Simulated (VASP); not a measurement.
HfGe2, 6 atoms in the cell. Symmetry: Cmcm, No. 63, orthorhombic system. The conventional cell has a = 3.815 Å, b = 15.004 Å, c = 3.780 Å, α = 90.00°, β = 90.00°, γ = 90.00°. Around Hf (site symmetry m2m) lie 10 Ge at 2.78 to 3.13 Å. Ge (site symmetry m2m) has 4 Ge at 2.69 Å and 4 Hf at 2.87 to 2.88 Å as nearest neighbours. Ge (site symmetry m2m) is surrounded by 2 Ge at 2.59 Å and 4 Hf at 2.78 Å. 

```yaml
Program: VASP 6.6.1
Task: single point
Functional: PBE
Potentials_or_basis: VASP PAW PBE potentials, release 64 (Hf_pv, Ge_d)
Cutoff: 520 eV
k_mesh: 6 × 6 × 6
Occupations: gaussian, width 0.05 eV
Spin: no spin polarisation
Further_INCAR_settings: ALGO = Normal; EDIFF = 1e-05
```

Potentials or basis: VASP PAW PBE potentials, release 64 (Hf_pv, Ge_d).

Command:

```console
$ cat potpaw_PBE.64/Hf_pv/POTCAR potpaw_PBE.64/Ge_d/POTCAR > POTCAR
$ mpirun -np 1 vasp_std > vasp.out
```

Hardware: 1 thread of Intel(R) Xeon(R) Platinum 8488C (Sapphire Rapids), with other jobs on the host.

Estimate the wall time of this run.

Wall time 3.7 min on 1 thread of Intel(R) Xeon(R) Platinum 8488C (Sapphire Rapids), on a shared host, peak memory 0.42 GiB. Counts: scf iterations 13, k points 52.
